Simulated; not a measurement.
ZrSe2 (started from an entry of an open crystallographic database), relaxed with r2SCAN+rVV10 in a plane-wave code. The symmetry is P-3m1 (No. 164, trigonal); conventional cell a = 3.789 Å, c = 6.181 Å, 25.62 Å³ an atom. Zr is surrounded by 6 Se at 2.69 Å; Se is surrounded by 3 Zr at 2.69 Å.

The axes x, y and z are those of this cell:
```xyz
3
Lattice="3.7894 0.0000 0.0000 -1.8947 3.2817 0.0000 0.0000 0.0000 6.1807" Properties=species:S:1:pos:R:3 pbc="T T T"
Zr    0.0000    0.0000    0.0000
Se    0.0000    2.1878    1.5683
Se    1.8947    1.0939    4.6124
```

Unstrained: PBE gives an indirect gap of 0.308 eV, from k = (-0.042, 0.005, 0) to L; the least direct gap is 1.051 eV at Γ. r2SCAN gives an indirect gap of 0.610 eV, from k = (-0.042, 0.005, 0) to L; the least direct gap is 1.347 eV at Γ. The HSE06 gap is indirect, 0.956 eV (k = (-0.042, 0.005, 0) to L), below the direct gap of 1.792 eV at Γ. Meshes: PBE 12×12×4, r2SCAN 12×12×4, HSE06 6×6×4. Strains are changes of length per length. After each strain the atoms were relaxed again with r2SCAN+rVV10 within the symmetry that the strain leaves, so tilts or polar shifts that break it weren't tested; points keep the names that they have in the unstrained zone. No spin polarisation and no zero-point or thermal motion.

**Question.** Apply epitaxial +5.75 % in the xy plane, free normal strain -2.90 %. How far does the gap move, against the unstrained cell?

**Answer.** PBE: the gap goes from 0.308 to 0.470 eV (+0.162 eV); the edges go from (-0.042, 0.005, 0) → L to Γ → L. r2SCAN: the gap goes from 0.610 to 0.762 eV (+0.152 eV); the edges go from (-0.042, 0.005, 0) → L to Γ → L. HSE06: the gap goes from 0.956 to 1.154 eV (+0.198 eV); the edges go from (-0.042, 0.005, 0) → L to Γ → L.

**Question.** Estimate what uniaxial -5.64 % along y, other directions held does to the gap.

**Answer.** PBE: gap 0.31 before, none (overlap 0.28) after (eV); it has closed. r2SCAN: gap 0.61 before, 0 after (eV); it has closed. HSE06: the gap goes from 0.956 to 0.275 eV (-0.681 eV); the edges go from (-0.042, 0.005, 0) → L to Γ → L.

**Question.** Apply isotropic +4.86 % on every length. How far does the gap move, against the unstrained cell?

**Answer.** PBE: the gap goes from 0.308 to 0.746 eV (+0.438 eV); the edges go from (-0.042, 0.005, 0) → L to (-0.130, 0.062, 0) → L. r2SCAN: the gap goes from 0.610 to 1.050 eV (+0.440 eV); the edges go from (-0.042, 0.005, 0) → L to (-0.130, 0.062, 0) → L. HSE06: the gap goes from 0.956 to 1.459 eV (+0.503 eV); the edges go from (-0.042, 0.005, 0) → L to (-0.130, 0.062, 0) → L.

**Question.** Apply uniaxial -5.75 % along x, other directions held. How far does the gap move, against the unstrained cell?

**Answer.** PBE: gap 0.31 before, none (overlap 0.40) after (eV); it has closed. r2SCAN: gap 0.61 before, none (overlap 0.13) after (eV); it has closed. HSE06: the gap goes from 0.956 to 0.135 eV (-0.821 eV); the L points, equivalent before, split by 225 meV, and the conduction bottom lies at those like (0, 1/2, 1/2); the edges go from (-0.042, 0.005, 0) → L to Γ → L; so small a gap is at the limit of these settings.

Spin-orbit coupling is left out.

Overlapping bands make a metal at that level, for which these meshes are coarse; small forces, stresses and energy differences are uncertain. A small overlap in a semilocal functional can be an artefact that a hybrid or GW lifts.

Where an edge lies off the special points, it is a point of the mesh or the k point where a search put PBE's edge or least direct gap, reused for the other functionals, whose own edges may lie a little apart.

Coordinates of k points refer to the reciprocal vectors of the primitive cell of the runs.

The meshes of the hybrids are coarse, so their gaps aren't converged to the digits shown.

Wall times with 3 atoms in the input: PBE single point (5 runs), 1.9 to 3.4 s each; r2SCAN single point (5 runs), 3.1 to 7 s each; HSE06 single point (5 runs), 57 to 71 s each. They ran on 4 threads of Intel Xeon Platinum 8488C (Sapphire Rapids). Launch command: `dft run input.yaml --threads 4 --pin off --max-ram 5529MiB --backend cpu --events-out ev --progress --plain --runs-dir out`. Each time covers all that its run computed. The hosts were shared, so the times are rough. The program was a development build.
